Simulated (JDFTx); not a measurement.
Crystal: SnS.

```
CELL_PARAMETERS angstrom
0.00000 2.90000 2.90000
2.90000 0.00000 2.90000
2.90000 2.90000 0.00000
ATOMIC_POSITIONS crystal
Sn 0.50000 0.50000 0.50000
S 0.00000 0.00000 0.00000
```

Measurements of this composition are mostly on another form, of space group No. 62.

```yaml
Program: JDFTx 1.7.0 (patched build)
Task: single point
Functional: PBE
Potentials_or_basis: PseudoDojo-SR-PBE-0.5-standard with smoothed tails
Cutoff: 980 eV
Density_cutoff: 7837 eV
k_mesh: 8 × 8 × 8
Occupations: fermi-dirac, width 0.05 eV
Spin: no spin polarisation
```

On this cell: pressure 1.3 GPa; largest force zero by symmetry; band gap on the k mesh 0.62 eV, direct.

The same run follows on a disturbed copy (atoms moved at random, drawn with an rms of 0.05 Å):

```
Sn S
1.0
     0.00000    2.90000    2.90000
     2.90000    0.00000    2.90000
     2.90000    2.90000    0.00000
Sn S
1 1
Direct
  0.50717 0.50291 0.49969
  0.99627 0.01187 0.99932
```

Q: What changes?

A: The energy moves by +0.1 meV/atom; pressure 1.4 GPa; largest force 0.007 eV/Å; band gap on the k mesh 0.62 eV, direct.

Forces in eV/Å, atoms in the order of the input:
```
Sn   0.004 -0.005 -0.001
S   -0.004  0.005  0.001
```

Caveats: the empty levels aren't tightly converged; spin-orbit coupling is left out, which moves the levels of the heavy elements.

A k mesh can miss the band edges.

Time and hardware: of two timed runs behind this (PBE single point; inputs of 2 atoms), the shorter took 3.5 min of wall time and the longer 29 min, on one thread of Arm Neoverse N1. Launch command: `jdftx -c 1 -i SnS.in -o SnS.out`. The hosts were shared, so the times are rough.
